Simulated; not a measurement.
## NbIr under changes of volume

One of the cells (15.684 Å³/atom); the others are scaled copies at fixed shape and fractional positions:

```
Ir Nb
1.0
     2.85035    0.00000    0.00000
     0.00000    2.85035    0.00000
     0.00000    0.00000    3.86100
Ir Nb
1 1
Cartesian
  0.0000 0.0000 0.0000
  1.4252 1.4252 1.9305
```

- Program: an electronic-structure code
- Functional: PBE
- Potentials or basis: built-in PAW
- Cutoff: 420 eV (not typed: the program's choice for these potentials)
- k mesh: 9 × 9 × 7
- Occupations: fermi-dirac, width 0.05 eV
- Spin: no spin polarisation

```tsv
volume (Å³/atom)	energy over the lowest point (meV/atom)	pressure (GPa)
14.743	99.05	26.4
15.057	?	?
15.371	24.63	12.2
15.684	6.74	6.2
15.998	0.00	0.8
16.312	3.28	-4.0
16.625	15.59	-8.4
```

Problem. What does the run at 15.057 Å³/atom give?

Solution. Energy over the lowest point 54.93 meV/atom; pressure 18.9 GPa.

Worked out: A Birch-Murnaghan fit of order 3 (a polynomial in V^(-2/3)) to the other rows has its minimum at 16.05 Å³/atom with B0 = V·E''(V) = 258 GPa and B' = 4.3 at fixed shape and positions, which overstates the stiffness. It gives 54.94 meV/atom at 15.057 Å³/atom, against the run's 54.93, and -dE/dV = 18.9 GPa, against 18.9.

Energies are extrapolated to zero smearing.

Cost: 7 timed runs behind this (PBE single point; inputs of 2 atoms) took 0.98 to 1.4 s of wall time each (median 1 s), on 2 threads of Arm Neoverse V1. Launch command: `dft run input.yaml --threads 2 --pin off --max-ram 5632MiB --backend cpu --events-out ev --progress --plain --runs-dir out`. The hosts were shared, so the times are rough. The program was a development build.
